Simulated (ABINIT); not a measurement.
Crystal: CdI2.

```
I Cd
1.0
     4.24400    0.00000    0.00000
    -2.12200    3.67541    0.00000
     0.00000    0.00000    6.85900
I Cd
2 1
Direct
  0.66667 0.33333 0.75080
  0.33333 0.66667 0.24920
  0.00000 0.00000 0.00000
```

Base run:

| Item | Value |
| --- | --- |
| Program | ABINIT 10.8.3 (patched build) |
| Functional | LDA |
| Potentials or basis | JTH PAW LDA v2.0 |
| Cutoff | 599 eV |
| k mesh | 7 × 7 × 4 |
| Occupations | fermi-dirac, width 0.05 eV |
| Spin | no spin polarisation |

Its results: band gap on the k mesh 2.20 eV, indirect (least direct gap 2.35 eV); pressure -1.8 GPa; largest force 0.216 eV/Å.

Task: The run is repeated on the same cell with these changes: functional from LDA to PBEsol; potentials or basis from JTH PAW LDA v2.0 to PseudoDojo NC SR PBEsol v0.4.1 standard; cutoff from 599 eV to 1388 eV; valence electrons from 26 to 34. What comes out?

Result: Band gap on the k mesh 2.34 eV, indirect (least direct gap 2.51 eV); pressure -0.4 GPa; largest force 0.084 eV/Å.

Caveats: spin-orbit coupling is left out, which moves the levels of the heavy elements; this functional lacks dispersion, which binds the layers, so the pressure and a relaxed spacing across them are unreliable (some runs).

Wall-clock times with 3 atoms in the input: LDA band structure, 84 s; PBEsol band structure, 4 min. They ran on 4 MPI ranks of Arm Neoverse V1. Launch command: `mpirun --bind-to none -np 4 abinit run.abi > log 2>&1`. Each time covers all that its run computed. The hosts were shared with other jobs, which can slow a run.
